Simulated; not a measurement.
**SnS2: energy from the work of forces and stress**

```yaml
crystal:
  lattice:
    - [3.67585, 0.00000, 0.00000]
    - [-1.83792, 3.18338, 0.00000]
    - [0.00000, 0.00000, 12.33895]
  atoms:
    - { symbol: Sn, position: [0.33333, 0.66667, 0.62501] }
    - { symbol: Sn, position: [0.66667, 0.33333, 0.12501] }
    - { symbol: S, position: [0.66667, 0.33333, 0.74340] }
    - { symbol: S, position: [0.33333, 0.66667, 0.24340] }
    - { symbol: S, position: [0.00000, 0.00000, 0.00659] }
    - { symbol: S, position: [0.00000, 0.00000, 0.50659] }
```

Theory: DFT PBE, scalar-relativistic, plane waves, PAW.

Plane waves to 420 eV, a k mesh through Γ of 9×9×4 on the computed 6-atom cell and Gaussian smearing (0.02 eV); no spin polarisation.

At the start the stress (GPa, compression positive, xx yy zz yz xz xy) is 2.08 2.08 2.41 0.00 0.00 0.00 and the forces (eV/Å) are Sn1 (0.00, 0.00, 0.00); Sn2 (0.00, 0.00, 0.00); S3 (0.00, 0.00, 0.23); S4 (0.00, 0.00, 0.23); S5 (0.00, 0.00, -0.23); S6 (0.00, 0.00, -0.23). Each variant moves atoms by u and then strains the cell by ε, so an atom ends at (r + u)(1 + ε); shears are tensor components, each standing twice in ε. The starting volume is 144.39 Å³.

Variant 1: strain (xx yy zz yz xz xy, %) -1.68 -1.68 -7.68 0.00 0.00 0.00, moves (Å) Sn1 (0.000, 0.000, 0.238); Sn2 (0.000, 0.000, 0.238); S3 (0.000, 0.000, -0.345); S4 (0.000, 0.000, -0.345); S5 (0.000, 0.000, 0.107); S6 (0.000, 0.000, 0.107). There the stress is 36.77 36.77 19.70 0.00 0.00 0.00 GPa and the forces (eV/Å) are Sn1 (0.00, 0.00, -5.60); Sn2 (0.00, 0.00, -5.60); S3 (0.00, 0.00, 7.06); S4 (0.00, 0.00, 7.06); S5 (0.00, 0.00, -1.46); S6 (0.00, 0.00, -1.46).

Variant 2: strain (xx yy zz yz xz xy, %) -1.48 -1.48 1.52 0.00 0.00 0.00, moves (Å) Sn1 (0.000, 0.000, 0.003); Sn2 (0.000, 0.000, -0.056); S3 (0.000, 0.000, 0.029); S4 (0.000, 0.000, 0.036); S5 (0.000, 0.000, -0.013). There the stress is 3.75 3.75 0.82 0.00 0.00 0.00 GPa and the forces (eV/Å) are Sn1 (0.00, 0.00, 0.16); Sn2 (0.00, 0.00, 1.28); S3 (0.00, 0.00, -0.05); S4 (0.00, 0.00, -0.69); S5 (0.00, 0.00, -0.59); S6 (0.00, 0.00, -0.13).

Variant 3: strain (xx yy zz yz xz xy, %) 2.40 2.40 5.39 0.00 0.00 0.00, moves (Å) Sn1 (0.000, 0.000, -0.004); Sn2 (0.000, 0.000, -0.004); S3 (0.000, 0.000, 0.075); S4 (0.000, 0.000, 0.075); S5 (0.000, 0.000, -0.072); S6 (0.000, 0.000, -0.072). There the stress is -4.60 -4.60 -8.60 0.00 0.00 0.00 GPa and the forces (eV/Å) are Sn1 (0.00, 0.00, 0.07); Sn2 (0.00, 0.00, 0.07); S3 (0.00, 0.00, -1.42); S4 (0.00, 0.00, -1.42); S5 (0.00, 0.00, 1.35); S6 (0.00, 0.00, 1.35).

Variant 4: no strain, moves (Å) Sn2 (-0.092, 0.303, 0.201). There the stress is 5.96 2.94 3.87 0.53 -1.66 -0.98 GPa and the forces (eV/Å) are Sn1 (0.00, 0.00, 0.13); Sn2 (1.15, -1.97, -3.90); S3 (0.00, -0.01, 0.19); S4 (-1.17, 1.30, 2.91); S5 (0.02, 0.68, 0.97); S6 (0.00, -0.01, -0.29).

**Question.** Estimate each change of free energy from forces and stresses by the trapezoid rule along the path (r + tu)(1 + tε), t from 0 to 1, and compare with the computed change.

**Answer.** The derivative of the energy along the path is −F·u(1 + tε) for the atoms and −V σ(1 + tε)⁻¹ : ε for the cell, with F, σ and V taken at t (σ positive in compression; 1 eV/Å³ = 160.2 GPa). Averaging t = 0 and t = 1 gives, in meV per atom:
| variant | work on atoms | work on cell | sum | computed |
| --- | --- | --- | --- | --- |
| 1 | 621.9 | 213.5 | 835.4 | 906.7 |
| 2 | 6.1 | 9.3 | 15.4 | 15.0 |
| 3 | 30.2 | 37.1 | 67.3 | 74.8 |
| 4 | 123.8 | 0.0 | 123.8 | 119.9 |

The rule is exact for a quadratic energy surface and overshoots a term ct³ by c/2, so the difference between the last two columns measures the net anharmonic part along the path (terms of opposite sign can cancel, and the finite basis adds a little): 3 to 10 % here.

 Each cell of SnS2 holds layers, and where no dispersion correction was added their binding is poorly described.

This form isn't the usual stable structure of the compound.

Run times: 5 timed runs behind this (PBE single point; inputs of 6 atoms) took 25 s to 2.3 min of wall time each (median 31 s), on one thread (processor not recorded). The program was a development build.
